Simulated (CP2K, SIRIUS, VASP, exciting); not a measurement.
# PtS2: programs and potentials compared

```
CELL_PARAMETERS angstrom
3.54320 0.00000 0.00000
-1.77160 3.06850 0.00000
0.00000 0.00000 5.03880
ATOMIC_POSITIONS crystal
Pt 0.00000 0.00000 0.00000
S 0.66667 0.33333 0.77300
S 0.33333 0.66667 0.22700
```

Alike in all runs: task band structure; functional PBE; k mesh 9 × 9 × 5; occupations fermi-dirac, width 0.05 eV; no spin polarisation; no spin-orbit coupling. Pressure is positive in compression and, in plane waves, holds the error of the finite cutoff. Gaps are the smaller of the mesh's and the band path's.

```json
{"program and potentials": "VASP, PBE PAW files Pt, S, 500 eV", "plane-wave cutoff (eV)": "500", "notes": "7.33 valence electrons an atom on average", "band gap (eV)": "1.02", "pressure (GPa)": "11.07", "largest force (eV/Å)": "1.211"}
{"program and potentials": "VASP, PBE PAW files Pt, S_h, 900 eV", "plane-wave cutoff (eV)": "900", "notes": "7.33 valence electrons an atom on average", "band gap (eV)": "1.02", "pressure (GPa)": "11.37", "largest force (eV/Å)": "1.237"}
{"program and potentials": "VASP, PBE PAW files Pt_sv_GW, S_GW, 600 eV", "plane-wave cutoff (eV)": "600", "notes": "10 valence electrons an atom on average", "band gap (eV)": "1.01", "pressure (GPa)": "11.41", "largest force (eV/Å)": "1.272"}
{"program and potentials": "SIRIUS, all-electron FP-LAPW (Koelling-Harmon valence), apw+lo standard", "plane-wave cutoff (eV)": "-", "notes": "-", "band gap (eV)": "1.02", "pressure (GPa)": "-", "largest force (eV/Å)": "1.246"}
{"program and potentials": "CP2K, POTENTIAL_UZH Pt GTH-PBE-q18, S GTH-PBE-q6; TZVP-MOLOPT-PBE-GTH basis", "plane-wave cutoff (eV)": "-", "notes": "atomic basis; 10 valence electrons an atom on average", "band gap (eV)": "1.03", "pressure (GPa)": "12.36", "largest force (eV/Å)": "1.419"}
{"program and potentials": "SIRIUS, all-electron FP-LAPW (ZORA valence), apw+lo standard", "plane-wave cutoff (eV)": "-", "notes": "-", "band gap (eV)": "1.02", "pressure (GPa)": "-", "largest force (eV/Å)": "1.246"}
{"program and potentials": "exciting, all-electron LAPW+lo, shipped species files, valence relativity iora*", "plane-wave cutoff (eV)": "-", "notes": "-", "band gap (eV)": "1.02", "pressure (GPa)": "-", "largest force (eV/Å)": "-"}
```

Force on atom 2 (S), eV/Å:

```
                                                     program and potentials      x      y       z
                                          VASP, PBE PAW files Pt, S, 500 eV  0.000  0.000  -1.211
                                        VASP, PBE PAW files Pt, S_h, 900 eV  0.000  0.000  -1.237
                                 VASP, PBE PAW files Pt_sv_GW, S_GW, 600 eV  0.000  0.000  -1.272
    SIRIUS, all-electron FP-LAPW (Koelling-Harmon valence), apw+lo standard  0.000  0.000  -1.246
CP2K, POTENTIAL_UZH Pt GTH-PBE-q18, S GTH-PBE-q6; TZVP-MOLOPT-PBE-GTH basis  0.000  0.000  -1.419
               SIRIUS, all-electron FP-LAPW (ZORA valence), apw+lo standard  0.000  0.000  -1.246
```

The band gap spans 1.01 (VASP, PBE PAW files Pt_sv_GW, S_GW, 600 eV) to 1.03 eV (CP2K, POTENTIAL_UZH Pt GTH-PBE-q18, S GTH-PBE-q6; TZVP-MOLOPT-PBE-GTH basis), with all-electron results at 1.02. The pressure spans 11.07 (VASP, PBE PAW files Pt, S, 500 eV) to 12.36 GPa (CP2K, POTENTIAL_UZH Pt GTH-PBE-q18, S GTH-PBE-q6; TZVP-MOLOPT-PBE-GTH basis). The cell lies far from this level's equilibrium. The atoms of the given cell lie far from their minimum at this level. The paths' points differ, which is worth about 0.01 eV. Rows in atomic bases carry the error of their basis and grid, which can be large.

The functional is the same throughout but for its coding, so the spread measures potentials, basis and numerics; runs on potential files found faulty are left out.

The gap is nearly indifferent to the description of the core, while the force on sulfur and the pressure separate the runs more clearly, with CP2K highest in both. This is reasonable for low-spin d6 Pt(IV) in an octahedral sulfur field: the gap separates filled S p and Pt t2g-derived states from empty Pt eg–S p antibonding ones, and small errors in the potential largely cancel between them. Forces and pressure instead probe how the energy changes with distance, and so the steep repulsion in short Pt–S bonds. The VASP forces lie on both sides of the all-electron 1.246 eV/Å, which is the same for both treatments of valence relativity.

The force drives sulfur away from the platinum plane, lengthening the Pt–S bonds. At fixed cell this would also bring sulfur layers closer together across the van der Waals gap, strengthening their p overlap and probably narrowing the band gap. The agreement near 1.02 eV therefore supports the consistency of the programs at this geometry, not a prediction for relaxed PtS2.

Wall time with 3 atoms in the input: PBE band structure in CP2K, 45 s on one thread. The times give a sense of scale. The hosts were shared, so the times are rough.
